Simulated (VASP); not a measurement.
# AgI (Fm-3m) in VASP: further runs

Runs on AgI. Level: LDA. Tasks: electric field gradients.

Program: VASP 6.6.1. These are calculated values, not measurements. Logs are shortened: lines on timing, memory, paths and dates and some standing lists are left out, and cuts for length are marked.

## (1) The undisturbed crystal

The structure is cubic, space group Fm-3m (No. 225). The conventional cell has a = 6.169 Å, b = 6.169 Å, c = 6.169 Å, α = 90.00°, β = 90.00°, γ = 90.00°. Around Ag (site symmetry m-3m) lie 6 I at 3.08 Å. Around I (site symmetry m-3m) lie 6 Ag at 3.08 Å.

Measurements of this composition are mostly on another form, of space group No. 229.

## (2) Electric field gradients, LDA (volume scaled by 1.06, PAW files)

INCAR reads:

```
SYSTEM = AgI
PREC = Accurate ; ENCUT = 520
EDIFF = 1E-8 ; ISMEAR = -1
SIGMA = 0.03 ; LREAL = .FALSE.
LASPH = .TRUE. ; NELM = 80
ALGO = Normal ; ISIF = 2
LWAVE = .FALSE. ; LCHARG = .FALSE.
GGA = CA ; LEFG = .TRUE.
NBANDS = 16
```

KPOINTS reads:

```
regular mesh
0
G
  9 9 9
  0 0 0
```

POSCAR reads:

```
AgI
1.0
    0.0000000000      3.1449957508      3.1449957508
    3.1449957508      0.0000000000      3.1449957508
    3.1449957508      3.1449957508      0.0000000000
Ag I
1 1
Direct
    0.0000000000      0.0000000000      0.0000000000
    0.5000000000      0.5000000000      0.5000000000
```

Potentials or basis: VASP PAW LDA potentials, release 64 (Ag, I).

Launch:

```console
$ cat potpaw_LDA.64/Ag/POTCAR potpaw_LDA.64/I/POTCAR > POTCAR
$ mpirun -np 1 vasp_std > vasp.out
```

OUTCAR:

```text
SYSTEM = AgI
   PREC = Accurate
   ENCUT = 520
   EDIFF = 1E-8
   ISMEAR = -1
   LREAL = .FALSE.
   LASPH = .TRUE.
   NELM = 80
   ISIF = 2
   GGA = CA

 ion  position               nearest neighbor table
   1  0.000  0.000  0.000-   2 3.14   2 3.14   2 3.14   2 3.14   2 3.14   2 3.14
   2  0.500  0.500  0.500-   1 3.14   1 3.14   1 3.14   1 3.14   1 3.14   1 3.14

  LATTYP: Found a face centered cubic cell.
 ALAT       =     6.2899915016

  Lattice vectors:

 A1 = (   0.0000000000,   3.1449957508,   3.1449957508)
 A2 = (   3.1449957508,   0.0000000000,   3.1449957508)
 A3 = (   3.1449957508,   3.1449957508,   0.0000000000)

Analysis of symmetry for initial positions (statically):
=====================================================================
 Subroutine PRICEL returns:
 Original cell was already a primitive cell.

 Routine SETGRP: Setting up the symmetry group for a
 face centered cubic supercell.

 Subroutine GETGRP returns: Found 48 space group operations
 (whereof 48 operations were pure point group operations)
 out of a pool of 48 trial point group operations.

The static configuration has the point symmetry O_h .

Analysis of symmetry for dynamics (positions and initial velocities):
=====================================================================
 Subroutine PRICEL returns:
 Original cell was already a primitive cell.

 Routine SETGRP: Setting up the symmetry group for a
 face centered cubic supercell.

 Subroutine GETGRP returns: Found 48 space group operations
 (whereof 48 operations were pure point group operations)
 out of a pool of 48 trial point group operations.

The dynamic configuration has the point symmetry O_h .

 Subroutine INISYM returns: Found 48 space group operations
 (whereof 48 operations are pure point group operations),
 and found     1 'primitive' translations

----------------------------------------------------------------------------------------

                                     Primitive cell

  volume of cell :      62.2143

  direct lattice vectors                    reciprocal lattice vectors
     0.000000000  3.144995751  3.144995751    -0.158982727  0.158982727  0.158982727
     3.144995751  0.000000000  3.144995751     0.158982727 -0.158982727  0.158982727
     3.144995751  3.144995751  0.000000000     0.158982727  0.158982727 -0.158982727

  length of vectors
     4.447695644  4.447695644  4.447695644     0.275366160  0.275366160  0.275366160

  position of ions in fractional coordinates (direct lattice)
     0.000000000  0.000000000  0.000000000
     0.500000000  0.500000000  0.500000000

  ion indices of the primitive-cell ions
   primitive index   ion index
                 1           1
                 2           2

----------------------------------------------------------------------------------------

 KPOINTS: regular mesh

Automatic generation of k-mesh.
 Grid dimensions read from file:
 generate k-points for:    9    9    9

 Generating k-lattice:

  Cartesian coordinates                     Fractional coordinates (reciprocal lattice)
    -0.017664747  0.017664747  0.017664747     0.111111111  0.000000000  0.000000000
     0.017664747 -0.017664747  0.017664747     0.000000000  0.111111111  0.000000000
     0.017664747  0.017664747 -0.017664747     0.000000000  0.000000000  0.111111111

  Length of vectors
     0.030596240  0.030596240  0.030596240

  Shift w.r.t. Gamma in fractional coordinates (k-lattice)
     0.000000000  0.000000000  0.000000000

 Subroutine IBZKPT returns following result:
 ===========================================

 Found     35 irreducible k-points:

 Following reciprocal coordinates:
            Coordinates               Weight
  0.000000  0.000000  0.000000      1.000000
  0.111111  0.000000  0.000000      8.000000
  0.222222  0.000000  0.000000      8.000000
  0.333333  0.000000  0.000000      8.000000
  0.444444  0.000000  0.000000      8.000000
  0.111111  0.111111  0.000000      6.000000
[... 16 lines left out ...]
 -0.333333  0.333333  0.000000     12.000000
  0.444444  0.444444  0.000000      6.000000
 [... further k-points ...]
   k-points           NKPTS =     35   k-points in BZ     NKDIM =     35   number of bands    NBANDS=     16
   number of dos      NEDOS =    301   number of ions     NIONS =      2
   total plane-waves  NPLWV =  46656
   dimension x,y,z NGX =    36 NGY =   36 NGZ =   36
   dimension x,y,z NGXF=    72 NGYF=   72 NGZF=   72
   ions per type =               1   1
   NGX,Y,Z   is equivalent  to a cutoff of  13.46, 13.46, 13.46 a.u.
   NGXF,Y,Z  is equivalent  to a cutoff of  26.91, 26.91, 26.91 a.u.
 SYSTEM =  AgI
   PREC   = accura    normal or accurate (medium, high low for compatibility)
   ISTART =      0    job   : 0-new  1-cont  2-samecut
   ICHARG =      2    charge: 1-file 2-atom 10-const
   ISPIN  =      1    spin polarized calculation?
   LNONCOLLINEAR =      F non collinear calculations
   LSORBIT =      F    spin-orbit coupling
   LASPH  =      T    aspherical Exc in radial PAW
   ENCUT  =  520.0 eV  38.22 Ry    6.18 a.u.   8.27  8.27  8.27*2*pi/ulx,y,z
   NELM   =     80;   NELMIN=  2; NELMDL= -5     # of ELM steps
   EDIFF  = 0.1E-07   stopping-criterion for ELM
   LREAL  =      F    real-space projection
   EDIFFG = 0.1E-06   stopping-criterion for IOM
   NSW    =      0    number of steps for IOM
   IBRION =     -1    ionic relax: 0-MD 1-quasi-New 2-CG
   NFREE  =      0    steps in history (QN), initial steepest desc. (CG)
   ISIF   =      2    stress and relaxation
   ISYM   =      2    0-nonsym 1-usesym 2-fastsym
   POTIM  = 0.5000    time-step for ionic-motion
   TEBEG  =    0.0;   TEEND  =   0.0 temperature during run
   PSTRESS=    0.0 pullay stress
   NELECT =      18.0000    total number of electrons
   NUPDOWN=      -1.0000    fix difference up-down
   EMIN   =  10.00;   EMAX   =-10.00  energy-range for DOS
   EFERMI =   0.00;   METHOD = LEGACY
   ISMEAR =    -1;   SIGMA  =   0.03  broadening in eV -4-tet -1-fermi 0-gaus
   EFERMI_NEDOS =   21; number of points for ismear=-14 and -15
   IALGO  =     38    algorithm
   IMIX   =      4    mixing-type and parameters
     AMIX     =   0.40;   BMIX     =  1.00
     AMIX_MAG =   1.60;   BMIX_MAG =  1.00
  volume/ion in A,a.u.               =      31.11       209.92
  Fermi-wavevector in a.u.,A,eV,Ry     =   1.082768  2.046136 15.951301  1.172388
  Thomas-Fermi vector in A             =   2.218818
   LORBIT       =      0    0 simple, 1 ext, 2 COOP (PROOUT), +10 PAW based schemes
   GGA     = CA    functional components
   LHFCALC =     F    Hartree Fock is set to
   AEXX    =    0.0000 exact exchange contribution
   IVDW    =     0    specifies the selected vdW correction
   LEPSILON=     F    determine dielectric tensor
   LRPA    =     F    only Hartree local field effects (RPA)
 non-spin polarized calculation
  energy-cutoff  :      520.00
  volume of cell :       62.21
 maximum number of plane-waves:      1695
 NGX is ok and might be reduce to    36
   NGX = 17   NGY = 17   NGZ = 17

 number of electron      18.0000002 magnetization

 Free energy of the ion-electron system (eV)
  ---------------------------------------------------
  ext. energy  EPLUGINS =         0.00000000
  ---------------------------------------------------
  free energy    TOTEN  =        -5.78553780 eV

  energy without entropy =       -5.78553772  energy(sigma->0) =       -5.78553776

 E-fermi :   3.9869     XC(G=0):  -9.5225

 val. band max:        3.5659046088   @ k =  -0.3333   0.1111   0.0000
 cond. band min:       4.3020979631   @ k =   0.0000   0.0000   0.0000
 fundamental gap:      0.7361933544
 Fermi energy:         3.9868998054

 k-point     1 :       0.0000    0.0000    0.0000
  band No.  band energies     occupation
      1      -8.8935      2.00000
      2       0.6586      2.00000
      3       0.6586      2.00000
      4       0.7010      2.00000
      5       0.7010      2.00000
      6       0.7010      2.00000
[... 8 lines left out ...]
     15      12.6670      0.00000
     16      12.6670      0.00000

 k-point     2 :       0.1111    0.0000    0.0000
  band No.  band energies     occupation
      1      -8.8446      2.00000
      2       0.5377      2.00000
      3       0.5377      2.00000
      4       0.6353      2.00000
      5       0.7174      2.00000
      6       0.7174      2.00000
[... 8 lines left out ...]
     15      12.3452      0.00000
     16      12.5345      0.00000
[... 387 lines left out ...]
      5       0.8498      2.00000
      6       0.8882      2.00000
[... 8 lines left out ...]
     15      13.9767      0.00000
     16      16.3139      0.00000

 k-point    24 :       0.4444    0.4444    0.0000
  band No.  band energies     occupation
      1      -8.3939      2.00000
      2       0.0026      2.00000
      3       0.5512      2.00000
      4       0.7513      2.00000
      5       0.9037      2.00000
      6       0.9037      2.00000
[... 8 lines left out ...]
     15      16.1029      0.00000
     16      16.5384      0.00000

 [... further k-points ...]
[... 5 lines left out ...]
  --------------------------------------------------------------------------------------
  -------------------------------------------------------------------------------------
  Total       -2.4806055     -2.4806055     -2.4806055      0.0000000      0.0000000      0.0000000
  in kB      -63.8819409    -63.8819409    -63.8819409      0.0000000      0.0000000      0.0000000
  external PRESSURE =     -63.8819409 kB  Pullay stress =       0.0000000 kB

 VOLUME and BASIS-vectors are now :
 -----------------------------------------------------------------------------
  energy-cutoff  :      520.00
  volume of cell :       62.21
      direct lattice vectors                 reciprocal lattice vectors
     0.000000000  3.144995751  3.144995751    -0.158982727  0.158982727  0.158982727
     3.144995751  0.000000000  3.144995751     0.158982727 -0.158982727  0.158982727
     3.144995751  3.144995751  0.000000000     0.158982727  0.158982727 -0.158982727

 POSITION                                       TOTAL-FORCE (eV/Angst)
 -----------------------------------------------------------------------------------
      0.00000      0.00000      0.00000         0.000000      0.000000      0.000000
      3.14500      3.14500      3.14500        -0.000000     -0.000000     -0.000000
 -----------------------------------------------------------------------------------
    total drift:                                0.000000      0.000000      0.000000

  FREE ENERGIE OF THE ION-ELECTRON SYSTEM (eV)
  ---------------------------------------------------
  free  energy   TOTEN  =        -5.7855378019 eV

  energy  without entropy=       -5.7855377176  energy(sigma->0) =       -5.78553776

 Electric field gradients (V/A^2)
---------------------------------------------------------------------
 ion       V_xx      V_yy      V_zz      V_xy      V_xz      V_yz
---------------------------------------------------------------------
   1       0.000     0.000     0.000     0.000     0.000     0.000
   2      -0.000    -0.000     0.000     0.000     0.000     0.000
---------------------------------------------------------------------

 Electric field gradients after diagonalization (V/A^2)
 (convention: |V_zz| > |V_xx| > |V_yy|)
----------------------------------------------------------------------
 ion       V_xx      V_yy      V_zz     asymmetry (V_yy - V_xx)/ V_zz
----------------------------------------------------------------------
   1      -0.000    -0.000     0.001       0.000
   2      -0.000    -0.000     0.000       0.000
----------------------------------------------------------------------

           NMR quadrupolar parameters

 Cq : quadrupolar parameter    Cq=e*Q*V_zz/h
 eta: asymmetry parameters     (V_yy - V_xx)/ V_zz
 Q  : nuclear electric quadrupole moment in mb (millibarn)
----------------------------------------------------------------------
 ion       Cq(MHz)       eta       Q (mb)
----------------------------------------------------------------------
   1       0.000       0.000       1.000
   2       0.000       0.000       1.000
----------------------------------------------------------------------
```

Run time: 22 s. Hardware: 1 thread of Intel Xeon 6975P-C (Granite Rapids), shared host; peak memory 0.18 GiB.

Results:

```
Free energy            : -5.7855 eV
Pressure               : -6.4 GPa
Band gap on the k mesh : 0.74 eV, indirect (least direct gap 1.83 eV)
```

Electric field gradients, principal values (V/Å²):
```
atom    Vxx    Vyy    Vzz
1 Ag  0.000  0.000  0.001
 2 I  0.000  0.000  0.000
```

Caveat: spin-orbit coupling is left out, which moves the levels of the heavy elements; an odd mesh through Γ misses points on the zone boundary, where band edges often lie.

(Continued in part 2 of 2.)
